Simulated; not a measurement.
Input and command of a plane-wave DFT calculation:

```yaml
crystal:
  lattice:
    - [7.7354122101, 0.0, 0.0]
    - [-3.8677061051, 6.6990634827, 0.0]
    - [0.0, 0.0, 30.4455602267]
  atoms:
    - { symbol: Si, position: [0.1666666667, 0.3333333333, 0.2463413366] }
    - { symbol: Si, position: [0.6666666667, 0.3333333333, 0.2463413366] }
    - { symbol: Si, position: [0.1666666667, 0.8333333333, 0.2463413366] }
    - { symbol: Si, position: [0.6666666667, 0.8333333333, 0.2463413366] }
    - { symbol: Si, position: [0.0, 0.5, 0.2722726119] }
    - { symbol: Si, position: [0.5, 0.5, 0.2722726119] }
    - { symbol: Si, position: [0.0, 0.0, 0.2722726119] }
    - { symbol: Si, position: [0.5, 0.0, 0.2722726119] }
    - { symbol: Si, position: [0.0, 0.5, 0.3500664376] }
    - { symbol: Si, position: [0.5, 0.5, 0.3500664376] }
    - { symbol: Si, position: [0.0, 0.0, 0.3500664376] }
    - { symbol: Si, position: [0.5, 0.0, 0.3500664376] }
    - { symbol: Si, position: [0.8333333333, 0.6666666667, 0.3759977129] }
    - { symbol: Si, position: [0.3333333333, 0.6666666667, 0.3759977129] }
    - { symbol: Si, position: [0.8333333333, 0.1666666667, 0.3759977129] }
    - { symbol: Si, position: [0.3333333333, 0.1666666667, 0.3759977129] }
    - { symbol: Si, position: [0.8333333333, 0.6666666667, 0.4537915387] }
    - { symbol: Si, position: [0.3333333333, 0.6666666667, 0.4537915387] }
    - { symbol: Si, position: [0.8333333333, 0.1666666667, 0.4537915387] }
    - { symbol: Si, position: [0.3333333333, 0.1666666667, 0.4537915387] }
    - { symbol: Si, position: [0.6666666667, 0.8333333333, 0.479722814] }
    - { symbol: Si, position: [0.1666666667, 0.8333333333, 0.479722814] }
    - { symbol: Si, position: [0.6666666667, 0.3333333333, 0.479722814] }
    - { symbol: Si, position: [0.1666666667, 0.3333333333, 0.479722814] }
    - { symbol: W, position: [0.1666666667, 0.3333333333, 0.5713617912] }
    - { symbol: W, position: [0.8333333333, 0.6666666667, 0.5713617912] }
    - { symbol: W, position: [0.5, 0.0, 0.5713617912] }
    - { symbol: W, position: [0.8333333322, 0.3333333333, 0.6017446032] }
    - { symbol: W, position: [0.4999999989, 0.6666666667, 0.6017446032] }
    - { symbol: W, position: [0.1666666655, 0.0, 0.6017446032] }
    - { symbol: W, position: [0.4999999977, 0.3333333333, 0.6321274152] }
    - { symbol: W, position: [0.1666666644, 0.6666666667, 0.6321274152] }
    - { symbol: W, position: [0.8333333311, 0.0, 0.6321274152] }
    - { symbol: W, position: [0.1666666633, 0.3333333333, 0.6625102273] }
    - { symbol: W, position: [0.8333333299, 0.6666666667, 0.6625102273] }
    - { symbol: W, position: [0.4999999966, 0.0, 0.6625102273] }
    - { symbol: W, position: [0.8333333288, 0.3333333333, 0.6928930393] }
    - { symbol: W, position: [0.4999999955, 0.6666666667, 0.6928930393] }
    - { symbol: W, position: [0.1666666621, 0.0, 0.6928930393] }
    - { symbol: W, position: [0.4999999943, 0.3333333333, 0.7232758514] }
    - { symbol: W, position: [0.166666661, 0.6666666667, 0.7232758514] }
    - { symbol: W, position: [0.8333333277, 0.0, 0.7232758514] }
    - { symbol: W, position: [0.1666666599, 0.3333333333, 0.7536586634] }
    - { symbol: W, position: [0.8333333265, 0.6666666667, 0.7536586634] }
    - { symbol: W, position: [0.4999999932, 0.0, 0.7536586634] }
basis:
  ecutwfc: 420
kpoints:
  mp_grid: { grid: [6, 6, 1] }
hamiltonian:
  xc: pbe
scf:
  occupations: { method: gaussian, width: 0.1 }
output:
  forces: true
  eigenvalues: true
  populations: true
relax:
  adjacent_minimum: "off"
  f_tol: 0.03
  max_steps: 70
efield:
  axis: 3
  dipole_correction: true
  ramp_width: 0.04
```

```bash
dft run input.yaml --threads 8 --pin off --max-ram 20480MiB --backend cpu --events-out ev --progress --plain --runs-dir out
```

Processor: Intel(R) Xeon(R) 6975P-C (Granite Rapids), 8 threads, on a host shared with other jobs.

Task: Estimate time, memory and problem size.

Result: About 12 min on 8 threads of Intel(R) Xeon(R) 6975P-C (Granite Rapids), on a shared host, peak memory 11 GiB. It solves 240 bands at 8 k points (the mesh reduced by symmetry) with about 30767 plane waves, in 144 SCF iterations over 18 ionic steps.
